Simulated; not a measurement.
# InP (P6_3mc): a series of runs

The runs below take InP through Born charges, elastic constants, phonons, with LDA, PBE, PBEsol.

Program: an electronic-structure code. These are calculated values, not measurements. Logs are shortened: lines on timing, memory, paths and dates and some standing lists are left out, and cuts for length are marked.

**1. Starting point**

The structure is hexagonal, space group P6_3mc (No. 186). Conventional cell: a = 4.168 Å, b = 4.168 Å, c = 6.840 Å, α = 90.00°, β = 90.00°, γ = 120.00°. Around In (site symmetry 3m) lie 4 P at 2.55 to 2.56 Å. P (site symmetry 3m) has 4 In at 2.55 to 2.56 Å as nearest neighbours.

Measurements of this composition are mostly on another form, of space group No. 216.

**2. Born charges, LDA**

input.yaml

```yaml
crystal:
  lattice:
    - [4.1681106533, 0.0, 0.0]
    - [-2.0840553266, 3.6096897115, 0.0]
    - [0.0, 0.0, 6.83999007]
  atoms:
    - { symbol: In, position: [0.3333333333, 0.6666666667, 0.00019625] }
    - { symbol: In, position: [0.6666666667, 0.3333333333, 0.50019625] }
    - { symbol: P, position: [0.3333333333, 0.6666666667, 0.37480475] }
    - { symbol: P, position: [0.6666666667, 0.3333333333, 0.87480475] }
hamiltonian:
  xc: lda
  pseudopotentials: { kind: paw }
kpoints:
  mp_grid: { grid: [7, 7, 4] }
scf:
  occupations: { method: fixed }
output:
  eigenvalues: true
dielectric:
  method: response
```

Potentials or basis: built-in PAW.

Started as:

```console
> dft run input.yaml --threads 2 --pin off --max-ram 5120MiB --backend cpu --events-out ev --progress --plain --runs-dir out
```

Output:

```text
Warning: RAYON_NUM_THREADS=2 ignored (pool sized by the plan → 2); use --threads N
Engine: dft, aarch64-unknown-linux-gnu
Pseudopotentials: kind: paw
Pseudopotential: In, paw, valence charge 13, recommended cutoff 420 eV (normal), In.paw
Pseudopotential: P, paw, valence charge 5, recommended cutoff 420 eV (normal), P.paw
Functional definition: SPW92
  exchange = slater_x
  correlation = pw_c
Crystal: 4 atoms, lattice volume = 102.912 Å³
Basis set: ecut = 420 eV, 1985 PW (Γ), exchange–correlation on 60×60×96 points (8 copies of the dense FFT grid, shifted against one another)
Bands: 22, of which v1, the nominal top of the filled ones, is band 18 counted from 1 (17 counted from 0)
Symmetry: 12 space group operations
k-points: 60 of 196 (irreducible under 2 space group operations, time reversal used)
Non-local potential: In, projectors of the file, l = 0: 2, l = 1: 2, l = 2: 2, l = 3: 2
Non-local potential: P, projectors of the file, l = 0: 2, l = 1: 2, l = 2: 2
PAW form: soft (Blöchl's): semilocal exchange-correlation on the pseudo side does not see the compensation charge
PAW frozen core: In, regenerated for the run's functional, and the local potential with it (the file was generated under x = pbe(κ = 0.804, μ = 0.2195149727645171), c = pbe(β = 0.06672455060314922))
PAW frozen core: P, regenerated for the run's functional, and the local potential with it (the file was generated under x = pbe(κ = 0.804, μ = 0.2195149727645171), c = pbe(β = 0.06672455060314922))
PAW one-centre angular grid: In, 590 points (default); XC on 64 Gauss nodes
PAW one-centre angular grid: P, 110 points (default); XC on 64 Gauss nodes
Initial density: superposition of atomic densities (neutral atoms: chi_scale 0, normalization atom), corrected by the library's trained network
Initial wavefunctions: pseudopotential atomic-orbital guess
Functional: x = slater, c = lda
SCF iter   1: F=—  HF=-12367.067191 eV  |F-HF|=—  |Δ(HF+E_count)|=         —  Δρ=8.18e-3  dr2=7.12e-2  ethr=1.77e-3  ⟨swp⟩=5.8  Hψ=5642  notcnv=0  defer=116
preconditioner: auto → Resta (q_TF=auto, 2.290 Å⁻¹)  ε∞=3.8  [insulator: Δε(μ)=0.360 eV  Ē_g=13.061 eV  n_scr=22 (ndim 8)  ℏωp=22.0 eV  f_vac=0.034  ε∞_Penn≈3.8]
SCF iter   2: F=—  HF=-12367.047275 eV  |F-HF|=—  |Δ(HF+E_count)|=   1.99e-2  Δρ=3.52e-3  dr2=1.27e-2  ethr=1.98e-4  ⟨swp⟩=2.2  Hψ=2114  notcnv=0  defer=119
SCF iter   3: F=—  HF=-12367.043607 eV  |F-HF|=—  |Δ(HF+E_count)|=   3.67e-3  Δρ=6.12e-4  dr2=3.77e-4  ethr=3.53e-5  ⟨swp⟩=4.0  Hψ=2658  notcnv=0  defer=120
SCF iter   4: F=—  HF=-12367.043589 eV  |F-HF|=—  |Δ(HF+E_count)|=   1.87e-5  Δρ=1.03e-4  dr2=1.91e-5  ethr=1.05e-6  ⟨swp⟩=2.5  Hψ=1792  notcnv=0  defer=119
SCF iter   5: F=—  HF=-12367.043589 eV  |F-HF|=—  |Δ(HF+E_count)|=   1.59e-7  Δρ=4.73e-5  dr2=2.33e-6  ethr=5.31e-8  ⟨swp⟩=2.0  Hψ=2310  notcnv=0  defer=111
SCF iter   6: F=—  HF=-12367.043589 eV  |F-HF|=—  |Δ(HF+E_count)|=  1.47e-10  Δρ=1.02e-5  dr2=1.72e-7  ethr=6.48e-9  ⟨swp⟩=2.0  Hψ=2413  notcnv=0  defer=110
SCF iter   7: F=—  HF=-12367.043589 eV  |F-HF|=—  |Δ(HF+E_count)|=   1.53e-8  Δρ=2.48e-6  dr2=8.66e-9  ethr=4.79e-10  ⟨swp⟩=2.1  Hψ=1781  notcnv=0  defer=110
SCF iter   8: F=—  HF=-12367.043589 eV  |F-HF|=—  |Δ(HF+E_count)|=  9.73e-10  Δρ=5.22e-7  dr2=3.79e-10  ethr=2.40e-11  ⟨swp⟩=4.0  Hψ=2764  notcnv=0  defer=110
SCF iter   9: F=-12367.043589 eV  HF=-12367.043589 eV  |F-HF|=1.09e-11  |Δ(HF+E_count)|=  1.27e-11  Δρ=1.13e-7  dr2=1.69e-11  ethr=1.00e-12  ⟨swp⟩=7.8  Hψ=5572  notcnv=0
SCF 1 converged in 9 iterations: F = -12367.043589 eV  dr2 = 1.69e-11
NSCF: frozen V_eff on 6 k-points
DFPT response loops at Γ: preconditioner auto → Resta (q_TF=auto, 2.290 Å⁻¹)  ε∞=12.0 (no band partly filled); β = 1.00, the filter's whole step (`scf.mixing.beta` (0.50) is not read by the response loops at its default; to damp them type it under 1.00, their step now; it binds the ground state too); Broyden in place of MSR1
── the response to a field inside a basis, on 14×14×8 k-points: an SCF that follows is theirs, and a resumed run solves both again ──
Bands: 19, of which v1, the nominal top of the filled ones, is band 18 counted from 1 (17 counted from 0)
k-points: 224
Initial density: handed on by an earlier stage of this run
Initial wavefunctions: pseudopotential atomic-orbital guess (no wavefunctions were taken with the density)
Eigensolver: Dense (224 Hₖ)
SCF iter   1: F=—  HF=-12367.040566 eV  |F-HF|=—  |Δ(HF+E_count)|=         —  Δρ=1.30e-4  dr2=1.80e-5  ethr=1.00e-1
preconditioner: auto → Resta (q_TF=auto, 2.290 Å⁻¹)  ε∞=4.3  [insulator: Δε(μ)=0.461 eV  Ē_g=12.017 eV  n_scr=22 (ndim 8)  ℏωp=22.0 eV  f_vac=0.026  ε∞_Penn≈4.3]
SCF iter   2: F=—  HF=-12367.040563 eV  |F-HF|=—  |Δ(HF+E_count)|=   3.85e-6  Δρ=6.90e-5  dr2=4.24e-6  ethr=5.01e-8
SCF iter   3: F=—  HF=-12367.040562 eV  |F-HF|=—  |Δ(HF+E_count)|=   7.23e-7  Δρ=1.23e-5  dr2=1.99e-7  ethr=1.18e-8
SCF iter   4: F=-12367.040562 eV  HF=-12367.040562 eV  |F-HF|=1.69e-9  |Δ(HF+E_count)|=   3.01e-9  Δρ=3.12e-6  dr2=1.80e-8  ethr=5.52e-10
SCF 1 converged in 4 iterations: F = -12367.040562 eV  dr2 = 1.80e-8
DFPT response loops at Γ: preconditioner auto → Resta (q_TF=auto, 2.290 Å⁻¹)  ε∞=11.4 (no band partly filled); β = 1.00, the filter's whole step (`scf.mixing.beta` (0.50) is not read by the response loops at its default; to damp them type it under 1.00, their step now; it binds the ground state too); Broyden in place of MSR1
WARN: field response: inside a basis, on 14×14×8 points, no mesh in reach settles it: take ε∞, Z* and everything formed from them with what they may err, as stated (eps_inf_uncertainty, zstar_uncertainty_e), and compare with field_mesh: kpoints on a denser kpoints.mp_grid
SCF converged after 9 iterations
Free energy (F): -12367.043589 eV
Harris-Foulkes:  -12367.043589 eV  (|F-HF|=1.09e-11)
Internal energy: -12367.043589 eV  (E = F + TS)
E sigma→0 (E₀):  -12367.043589 eV
Fermi energy:    6.510834 eV
--- Per-component energies (eV) ---
  E_band       = -121.962266
  E_kinetic    = 627.371622
  E_local      = -2837.124767  (includes V_loc(G=0)·N_el)
  E_nonlocal   = 811.248493
  E_hartree    = 1112.395847
  E_xc         = -547.929586
  E_vxc        = -322.160609  (∫ρ·V_xc dr)
  E_paw        = -9112.718074  (= ΣΔE_a)
  E_vpaw       = -626.088723  (= ΣTr[D̂ρ^β])
  E_aug_tail   = 0.000058  (compensation charges beyond the density's cutoff)
  E_ewald      = -2421.090957
  E_core_change = 0.803776  (= ΣΔE_core)
  E_smearing   = -0.000000  (= −TS)
  E_closure    = -0.000000  (closes the sum)
  Σ components = -12367.043589   (vs F -12367.043589, Δ=0.00e0)
--- Band table (eV; the first three rows and the last of 60) ---
  k-point 0: bands = ["-7.7775", "-7.6655", "-7.6587", "-7.6587", "-7.6375", "-7.6375", "-7.5368", "-7.5368", "-7.5044", "-7.5044", "-4.9504", "-3.2628", "0.7369", "5.4880", "5.4880", "6.4018", "6.5108", "6.5108", "6.9309", "7.5151", "10.3284", "10.3284"]
  k-point 1: bands = ["-7.7614", "-7.6823", "-7.6564", "-7.6564", "-7.6413", "-7.6413", "-7.5313", "-7.5313", "-7.5085", "-7.5085", "-4.7777", "-3.6373", "1.4197", "4.8023", "5.6142", "5.6142", "6.3304", "6.3304", "7.6747", "8.0802", "10.4860", "10.4910"]
  k-point 2: bands = ["-7.7222", "-7.7222", "-7.6496", "-7.6496", "-7.6496", "-7.6496", "-7.5192", "-7.5192", "-7.5192", "-7.5192", "-4.2920", "-4.2920", "2.9622", "2.9622", "5.9463", "5.9463", "5.9463", "5.9463", "8.0847", "8.0847", "10.9361", "10.9361"]
  k-point 59: bands = ["-7.8095", "-7.7708", "-7.6266", "-7.6220", "-7.5983", "-7.5935", "-7.5427", "-7.5324", "-7.5159", "-7.5014", "-3.5754", "-2.7889", "0.9325", "1.9203", "3.5114", "3.9595", "4.8325", "5.2817", "8.6684", "9.5031", "10.2816", "10.7599"]
--- Dielectric response (ions clamped): 3 representative field directions + reference, inside a basis on a mesh of 1568 k-points (Σ response iterations 12) ---
  ε∞ (high-frequency dielectric tensor):
       11.684361    -0.000000    -0.000000
       -0.000000    11.684361     0.000000
       -0.000000     0.000000    12.052400
  Born effective charges Z* (e; rows j = field, columns β = displacement):
    site 0:
         2.36749   -0.00000    0.00000
        -0.00000    2.36749   -0.00000
         0.00000   -0.00000    2.60391
    site 1:
         2.36749   -0.00000    0.00000
        -0.00000    2.36749   -0.00000
        -0.00000    0.00000    2.60391
    site 2:
        -2.36749    0.00000   -0.00000
         0.00000   -2.36749    0.00000
         0.00000    0.00000   -2.60391
    site 3:
        -2.36749    0.00000    0.00000
         0.00000   -2.36749    0.00000
        -0.00000    0.00000   -2.60391
  Z* charge neutrality: 1.092e-1 e pre-enforcement
  solved inside a basis spanned on kpoints, on 14×14×8 k-points transformed towards the longest dipole, which do not settle them: ε∞ is read to err by 4.4e-1, Z* by 3.2e-1 e (field_mesh: kpoints solves on kpoints); Z* is corrected for what the basis lacks
```

It took 1.9 min on 2 threads of Arm Neoverse V1, shared host; peak memory 1.5 GiB.

What came out:

```yaml
Free_energy: -12367.0436 eV
Band_gap_on_the_k_mesh: 0.42 eV, direct
```

Caveat: odd divisions of the mesh miss points on the zone boundary, where band edges often lie, so the gap on the mesh can be too wide; spin-orbit coupling is left out, which moves the levels of the heavy elements; the PAW data sets come from PBE, with cores solved anew for the run's functional, which leaves a small shift of forces and pressure.

**3. Elastic constants, PBE**

input.yaml: that of step 2 with these lines changed.

```diff
@@ -11,6 +11,6 @@
 hamiltonian:
-  xc: lda
+  xc: pbe
   pseudopotentials: { kind: paw }
 kpoints:
-  mp_grid: { grid: [7, 7, 4] }
+  mp_grid: { grid: [6, 6, 4] }
 scf:
@@ -18,4 +18,6 @@
 output:
-  eigenvalues: true
-dielectric:
-  method: response
+  forces: true
+  stress: true
+elastic:
+  mode: clamped_ion
+  stencil: two_point
```

Potentials or basis: built-in PAW.

Started as:

```console
> dft run input.yaml --threads 2 --pin off --max-ram 5120MiB --backend cpu --events-out ev --progress --plain --runs-dir out
```

It took 27 s on 2 threads of Arm Neoverse V1, shared host; peak memory 0.39 GiB.

It converged, with:

```yaml
Free_energy: -12707.9672 eV
Pressure: 1.7 GPa
Band_gap_on_the_k_mesh: 0.66 eV, direct
Voigt_bulk_modulus: 68 GPa
```

Forces on the atoms (eV/Å):
```
In   0.000  0.000  0.002
In   0.000  0.000  0.002
P    0.000  0.000 -0.002
P    0.000  0.000 -0.002
```

Levels at points of the mesh, in eV from the valence-band top:
```
             k point  band 16  band 17  band 18  band 19  band 20  band 21
  (0.00, 0.00, 0.00)    -0.10     0.00     0.00     0.66     1.20     3.95
 (0.00, 0.00, -0.50)    -0.55    -0.55    -0.55     1.76     1.76     4.54
 (0.00, -0.50, 0.00)    -2.28    -1.91    -0.98     1.86     2.51     3.67
(0.00, -0.50, -0.50)    -1.77    -1.72    -1.72     1.76     1.76     3.31
```

Elastic tensor in Voigt notation (GPa, ions clamped, in the Cartesian axes of the cell as first typed):
```
144  37  21   0   0   0
 37 144  21   0   0   0
 21  21 161   0   0   0
  0   0   0  35   0   0
  0   0   0   0  35   0
  0   0   0   0   0  53
```

Caveat: spin-orbit coupling is left out, which moves the levels of the heavy elements.

**4. Phonons, PBEsol**

input.yaml: that of step 3 with these lines changed.

```diff
@@ -11,3 +11,3 @@
 hamiltonian:
-  xc: pbe
+  xc: pbesol
   pseudopotentials: { kind: paw }
@@ -17,7 +17,5 @@
   occupations: { method: fixed }
-output:
-  forces: true
-  stress: true
-elastic:
-  mode: clamped_ion
-  stencil: two_point
+phonons:
+  method: dfpt
+  dielectric: true
+  rigid_motions: translations
```

Potentials or basis: built-in PAW.

Started as:

```console
> dft run input.yaml --threads 2 --pin off --max-ram 5120MiB --backend cpu --events-out ev --progress --plain --runs-dir out
```

Output:

```text
Warning: RAYON_NUM_THREADS=2 ignored (pool sized by the plan → 2); use --threads N
[... 4 set-up lines as earlier in the session ...]
Functional definition: PBEsol
  exchange = pbesol_x
  correlation = pbesol_c
Crystal: 4 atoms, lattice volume = 102.912 Å³
Basis set: ecut = 420 eV, 1985 PW (Γ), exchange–correlation on 60×60×96 points (8 copies of the dense FFT grid, shifted against one another)
Bands: 22, of which v1, the nominal top of the filled ones, is band 18 counted from 1 (17 counted from 0)
[... 1 set-up line as earlier in the session ...]
k-points: 47 of 144 (irreducible under 2 space group operations, time reversal used)
[... 9 set-up lines as earlier in the session ...]
Functional: x = pbesol(κ = 0.804, μ = 0.12345679012345678), c = pbesol(β = 0.046)
SCF iter   1: F=—  HF=-12531.715254 eV  |F-HF|=—  |Δ(HF+E_count)|=         —  Δρ=5.32e-3  dr2=4.84e-2  ethr=1.77e-3  ⟨swp⟩=5.4  Hψ=4695  notcnv=0  defer=89
preconditioner: auto → Resta (q_TF=auto, 2.290 Å⁻¹)  ε∞=3.8  [insulator: Δε(μ)=0.517 eV  Ē_g=13.116 eV  n_scr=22 (ndim 8)  ℏωp=22.0 eV  f_vac=0.034  ε∞_Penn≈3.8]
SCF iter   2: F=—  HF=-12531.699298 eV  |F-HF|=—  |Δ(HF+E_count)|=   1.60e-2  Δρ=2.17e-3  dr2=7.77e-3  ethr=1.34e-4  ⟨swp⟩=2.1  Hψ=1726  notcnv=0  defer=92
SCF iter   3: F=—  HF=-12531.697336 eV  |F-HF|=—  |Δ(HF+E_count)|=   1.96e-3  Δρ=4.97e-4  dr2=3.35e-4  ethr=2.16e-5  ⟨swp⟩=4.0  Hψ=2184  notcnv=0  defer=92
SCF iter   4: F=—  HF=-12531.697447 eV  |F-HF|=—  |Δ(HF+E_count)|=   1.10e-4  Δρ=1.87e-4  dr2=6.59e-5  ethr=9.31e-7  ⟨swp⟩=3.0  Hψ=1920  notcnv=0  defer=91
[... 88 lines left out ...]
  optical modes at Γ without the LO–TO term, one row a degenerate level:
      ω (cm⁻¹)  modes    IR ((D/Å)²/amu)
         51.14      2             0.0000
        158.89      1             0.0000
        288.79      1            12.9274
        292.30      2             0.0000
        294.00      2            21.6232
        320.48      1             0.0000
  optical modes at Γ + LO–TO along q̂ = [1.0000, 0.0000, 0.0000]:
      ω (cm⁻¹)  modes    IR ((D/Å)²/amu)
         51.14      2             0.0000
        158.89      1             0.0000
        288.79      1            12.9274
        292.30      2             0.0000
        294.00      1            10.8116
        320.48      1             0.0000
        326.57      1            10.8116
  optical modes at Γ + LO–TO along q̂ = [0.0000, 1.0000, 0.0000]:
      ω (cm⁻¹)  modes    IR ((D/Å)²/amu)
         51.14      2             0.0000
        158.89      1             0.0000
        288.79      1            12.9274
        292.30      2             0.0000
        294.00      1            10.8116
        320.48      1             0.0000
        326.57      1            10.8116
  optical modes at Γ + LO–TO along q̂ = [0.0000, 0.0000, 1.0000]:
      ω (cm⁻¹)  modes    IR ((D/Å)²/amu)
         51.14      2             0.0000
        158.89      1             0.0000
        292.30      2             0.0000
        294.00      2            21.6232
        320.48      1             0.0000
        326.86      1            12.9274
```

It took 2.3 min on 2 threads of Arm Neoverse V1, shared host; peak memory 1.6 GiB.

What came out:

```yaml
Free_energy: -12531.6975 eV
Band_gap_on_the_k_mesh: 0.56 eV, direct
Highest_phonon_frequency_at_Γ_LO-TO_splitting_left_out: 320 cm⁻¹
```

Levels at points of the mesh, in eV from the valence-band top:
```tsv
k point	band 15	band 16	band 17	band 18	band 19	band 20	band 21	band 22
(0.00, 0.00, 0.00)	-1.02	-0.11	0.00	0.00	0.56	1.09	3.87	3.87
(0.00, 0.00, -0.50)	-0.56	-0.56	-0.56	-0.56	1.67	1.67	4.47	4.47
(0.00, -0.50, 0.00)	-3.47	-2.31	-1.95	-0.99	1.75	2.43	3.58	4.69
(0.00, -0.50, -0.50)	-1.80	-1.80	-1.74	-1.74	1.66	1.66	3.21	3.21
(-0.50, 0.00, 0.00)	-3.47	-2.31	-1.95	-0.99	1.75	2.43	3.58	4.69
(-0.50, 0.00, -0.50)	-1.80	-1.80	-1.74	-1.74	1.66	1.66	3.21	3.21
```

Phonon frequencies in cm⁻¹ (negative: imaginary):
```csv
q point,frequencies
"(0.000, 0.000, 0.000)",0 0 0 51 51 159 289 292 292 294 294 320
```

Caveat: spin-orbit coupling is left out, which moves the levels of the heavy elements; the PAW data sets come from PBE, with cores solved anew for the run's functional, which leaves a small shift of forces and pressure. PBEsol gaps usually lie below the measured ones, often by a third to a half.

**5. The runs side by side**

| task | level | k mesh | atoms under strain | gap on the mesh (eV) |
| --- | --- | --- | --- | --- |
| Born charges | LDA | 7 × 7 × 4 | - | 0.42 |
| elastic constants | PBE | 6 × 6 × 4 | clamped | 0.66 |
| phonons | PBEsol | 6 × 6 × 4 | - | 0.56 |

Alike in all rows: potentials or basis built-in PAW; no spin polarisation; cell as given; cutoff (eV) 420; smearing fixed.

On the cell as given the gap runs from 0.42 eV (LDA) to 0.66 eV (PBE); the meshes differ, which moves gaps too.

Caveats: spin-orbit coupling is left out, which moves the levels of the heavy elements; the PAW data sets come from PBE, with cores solved anew for the run's functional, which leaves a small shift of forces and pressure (some runs); odd divisions of the mesh miss points on the zone boundary, where band edges often lie, so the gap on the mesh can be too wide (some runs).

Total energies depend on the potentials used, so only differences within one code and one set of settings carry meaning.
